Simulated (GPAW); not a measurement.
The system is Pb.

```
CELL_PARAMETERS angstrom
3.48000 0.00000 0.00000
-1.74000 3.01377 0.00000
0.00000 0.00000 5.59000
ATOMIC_POSITIONS crystal
Pb 0.66667 0.33333 0.75000
Pb 0.33333 0.66667 0.25000
```

This isn't the form of Pb at room conditions, which is fcc.

- Program: GPAW 26.7.0
- Task: relaxation of cell and atoms
- Functional: PBEsol
- Dispersion: D4
- Potentials or basis: PAW data sets generated in the run's folder for this functional
- Cutoff: 600 eV
- Basis: pw
- k mesh: 7 × 7 × 4
- Occupations: fermi-dirac, width 0.05 eV
- Spin: no spin polarisation

At the start: pressure -1.0 GPa; volume 29.31 Å³/atom.

Question: How do energy, volume and symmetry change on relaxing?

Answer: Over 5 steps the energy falls by 2.8 meV/atom and the volume is 28.79 Å³/atom (-1.8 %); space group P6_3/mmc (No. 194, to 0.05 Å).

Step by step:
```csv
step,energy change (eV),largest force (eV/Å),pressure (GPa),volume (Å³)
1,0.0000,0.0001,-0.95,58.63
2,-0.0016,0.0000,-0.77,58.41
3,-0.0052,0.0000,0.14,57.40
4,-0.0053,0.0000,0.10,57.45
5,-0.0055,0.0000,-0.03,57.58
```

Final structure:
```xyz
2
Lattice="3.4725 0.0000 0.0000 -1.7362 3.0072 0.0000 0.0000 0.0000 5.5138" Properties=species:S:1:pos:R:3 pbc="T T T"
Pb    1.7362    1.0024    4.1353
Pb    0.0000    2.0048    1.3784
```

Caveat: the real-space grid changes only in steps as the cell moves; pairwise dispersion overbinds metals, which lowers pressure and volume.

The PBEsol+D4 cell relaxation behind this (2 atoms in its input) took 63 s on one thread of Arm Neoverse V2. The host was shared, so the time is rough.
